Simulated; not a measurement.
**Solid CF4: from lattice energy to sublimation**

Computed with DFT PBE+D3(BJ), scalar-relativistic, plane waves, PAW.

Cutoff 420 eV; k points 6×6×4 on the computed 10-atom cell (Γ-centred); Gaussian smearing, width 0.02 eV; no spin polarisation.

Space group C2/c (No. 15). a = 8.783 Å, b = 4.493 Å, c = 8.724 Å, α = 90.00°, β = 119.99°, γ = 90.00°
| atom | site | symmetry | x | y | z |
| --- | --- | --- | --- | --- | --- |
| C | 4e | 2 | 0.0000 | 0.5773 | 0.7500 |
| F | 8f | 1 | 0.9718 | 0.7492 | 0.6132 |
| F | 8f | 1 | 0.8593 | 0.4057 | 0.7037 |

The relaxed cell holds 2 CF4 at 74.5 Å³ each. Per molecule the crystal lies 0.1459 eV below the molecule frozen in its crystal shape, and that shape lies 0.0000 eV above the relaxed free molecule.

Task: Put the lattice energy together, estimate the enthalpy of sublimation and the cohesive energy density, and say what binds the crystal.

Result: E_latt = −0.1459 + 0.0000 = -0.1459 eV = -14.1 kJ/mol: the molecule pays 0.0 % of its binding as strain. For rigid molecules with classical lattice modes the gas has 3 RT of translation and rotation plus RT of pV, the crystal 6 RT in its lattice modes, so ΔH_sub ≈ −E_latt − 2RT = 14.1 − 5.0 = 9.1 kJ/mol at 298 K (a solid that melts lower is measured colder, with a smaller RT term). The cohesive energy density is −E_latt per molar volume, 14.1 kJ/mol / 44.9 cm³/mol = 313 MPa, and its root, 18 MPa^½, is the solid's counterpart of a solubility parameter (the liquid's is smaller). The D3 term adds -0.126 eV between molecules, 87 % of the binding at this geometry: the functional alone binds little or not at all here. The share depends on the functional that the correction is paired with. The Kohn–Sham gap is 9.81 eV in the free molecule, 9.81 eV in the molecule frozen in its crystal shape and 9.10 eV on the crystal's mesh. From the frozen molecule to the crystal it shows a narrowing, by band width and the neighbours' field; the polarisation that lowers true ionisation gaps in solids isn't in these levels.

Quantum lattice modes, thermal expansion and changes of the internal vibrations are left out, each worth up to a few kJ/mol.

Cost: 3 runs of about 0.71 core-minutes in all, on Arm Neoverse V2 (shared hosts).